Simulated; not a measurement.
Trial inputs on TaS2

The reference input for the program (plane-wave DFT with PAW):

```yaml
crystal:
  lattice:
    - [3.3828573416, 0.0, 0.0]
    - [-1.6914286708, 2.9296403952, 0.0]
    - [0.0, 0.0, 6.16797857]
  atoms:
    - { symbol: Ta, position: [0.0, 0.0, 0.0] }
    - { symbol: S, position: [0.66666667, 0.33333333, 0.75428212] }
    - { symbol: S, position: [0.33333333, 0.66666667, 0.24571788] }
basis:
  ecutwfc: 420
kpoints:
  mp_grid: { grid: [6, 6, 4] }
hamiltonian:
  xc: pbe
scf:
  occupations: { method: gaussian, width: 0.1 }
output:
  forces: true
  stress: true
  eigenvalues: true
```

Command:

```bash
dft run input.yaml --threads 1 --pin off --max-ram 1331MiB --backend cpu --events-out ev --progress --plain --runs-dir out
```

The run converges in 6 SCF iterations on 24 irreducible k-points: pressure 1.44 GPa, largest force 0.140 eV/Å, no gap.

Settings here are deliberately varied, not converged. Each trial's input is given as a difference from the reference's; energies are extrapolated to zero smearing where there is one, and pressure is positive in compression. Charged cells sit in a uniform background, and their pressures hang on that convention.

Trial 1:

```diff
+total_charge: -0.1
```

The run converges in 7 SCF iterations on 24 irreducible k-points: pressure 1.01 GPa (with the neutralising background of the charged cell), largest force 0.166 eV/Å, no gap.

Trial 2:

```diff
 basis:
+  xc_grid: 3
 kpoints:
-  mp_grid: { grid: [6, 6, 4] }
+  mp_grid: { grid: [3, 3, 1] }
 scf:
+  mixing: { beta: 0.66, ndim: 3 }
+  initial_density: { chi_scale: 0, normalization: atom }
+  max_iter: 63
```

The run converges in 10 SCF iterations on 3 irreducible k-points: energy 39.9 meV per atom above the reference, pressure 2.41 GPa, largest force 0.156 eV/Å, no gap.

Trial 3:

```diff
 hamiltonian:
+  dispersion: d4
 scf:
-  occupations: { method: gaussian, width: 0.1 }
+  occupations: { method: cold, width: 0.0039 }
```

The run converges in 6 SCF iterations on 24 irreducible k-points: pressure -0.94 GPa, largest force 0.166 eV/Å, no gap.

Trial 4:

```diff
 basis:
-  ecutwfc: 420
+  ecutwfc: 310
+  ecutrho_ratio: 10
```

The run converges in 6 SCF iterations on 24 irreducible k-points: energy 9.69 meV per atom above the reference, pressure 1.51 GPa, largest force 0.149 eV/Å, no gap. It warns that the cutoff lies under the recommended one, 420 eV for these potentials.

Trial 5:

```diff
 basis:
-  ecutwfc: 420
+  ecutwfc: 260
 scf:
+  mixing: { algorithm: anderson, beta: 0.7, globalisation: backtrack }
+  initial_density: { chi_scale: 0, normalization: atom }
+  max_iter: 92
 output:
+  dos: {}
```

The run converges in 9 SCF iterations on 24 irreducible k-points: energy 61.8 meV per atom above the reference, pressure 1.73 GPa, largest force 0.166 eV/Å, no gap. It warns that the cutoff lies under the recommended one, 420 eV for these potentials.

Trial 6:

```diff
 basis:
-  ecutwfc: 420
+  ecutwfc: "41 Ry"
 kpoints:
-  mp_grid: { grid: [6, 6, 4] }
+  mp_grid: { grid: [3, 1, 4], shift: [0.78, 0.8, 0.63] }
+  band_path: { path: [[0, 0, 0], [0.5, 0, 0], [0.5, 0.5, 0.5]], npoints: 4 }
 hamiltonian:
-  xc: pbe
+  xc: lda
 scf:
-  occupations: { method: gaussian, width: 0.1 }
+  occupations: { method: fermi_dirac, width: 0.014 }
+  max_iter: 100
```

The run converges in 8 SCF iterations on 12 irreducible k-points: pressure -4.84 GPa, largest force 0.890 eV/Å, no gap. It warns that the mesh lowers the symmetry.

Trial 7:

```diff
 basis:
-  ecutwfc: 420
+  ecutwfc: 440
+  ecutrho_ratio: 12
 kpoints:
-  mp_grid: { grid: [6, 6, 4] }
+  mp_grid: { grid: [3, 3, 2], shift: [0.5, 0.5, 0] }
 scf:
+  max_iter: 300
```

The run converges in 7 SCF iterations on 8 irreducible k-points: energy 22.4 meV per atom above the reference, pressure 1.30 GPa, largest force 0.298 eV/Å, no gap. It warns that the mesh lowers the symmetry.

Trial 8 (one atom moved):

```diff
 crystal:
   atoms:
-    - { symbol: S, position: [0.66666667, 0.33333333, 0.75428212] }
+    - { symbol: S, position: [0.752001372, 0.5040027441, 0.75428212] }
 kpoints:
-  mp_grid: { grid: [6, 6, 4] }
+  mp_grid: { grid: [3, 3, 1], shift: [0, 0, 0.5] }
 scf:
-  occupations: { method: gaussian, width: 0.1 }
+  occupations: { method: methfessel_paxton, width: 0.2 }
+  lower_state_search: "off"
+  max_iter: 30
+  convergence: { dr2_threshold: "1e-9 eV" }
```

The run converges in 10 SCF iterations on 4 irreducible k-points: energy 321 meV per atom above the reference, pressure 9.52 GPa, largest force 6.122 eV/Å, no gap. It warns that the SCF threshold is loose for the stress.

Trial 9:

```diff
 basis:
-  ecutwfc: 420
+  ecutwfc: 500
 kpoints:
-  mp_grid: { grid: [6, 6, 4] }
+  mp_grid: { kspacing: 0.54 }
 hamiltonian:
-  xc: pbe
+  xc: r2scan
+  dispersion: d4
 scf:
+  mixing: { algorithm: anderson }
+  max_iter: 40
```

The run converges in 7 SCF iterations on 8 irreducible k-points: pressure -0.68 GPa, largest force 0.095 eV/Å, no gap.

Trial 10:

```diff
 hamiltonian:
-  xc: pbe
+  xc: revpbe
 scf:
+  max_iter: 52
 output:
+  force: true
```

The program refuses the input:

```text
Error: YAML parse error: error: line 23 column 3: unknown field `force`, expected one of write_density, write_potential, write_potential_components, volumetric_format, write_bands, fatbands, populations, hubbard, elf, band_densities, bader, dos, optics, efg, charged_corrections, wannier …
```

Next try, without the unknown key:

```diff
 output:
-  force: true
```

The run converges in 6 SCF iterations on 24 irreducible k-points: pressure 3.28 GPa, largest force 0.198 eV/Å, no gap. Forces of revPBE on these PAW sets can be off by 10 %.

Wall time of the runs with 3 atoms in the input, where recorded: PBE single point (7 runs), 1.5 to 3.8 s each; PBE+D4 single point, 3.4 s; revPBE single point, 3.7 s; LDA single point, 4.1 s; r2SCAN+D4 single point, 4.6 s. They ran on one thread (processor not recorded). Each time covers all that its run computed. The program was a development build.
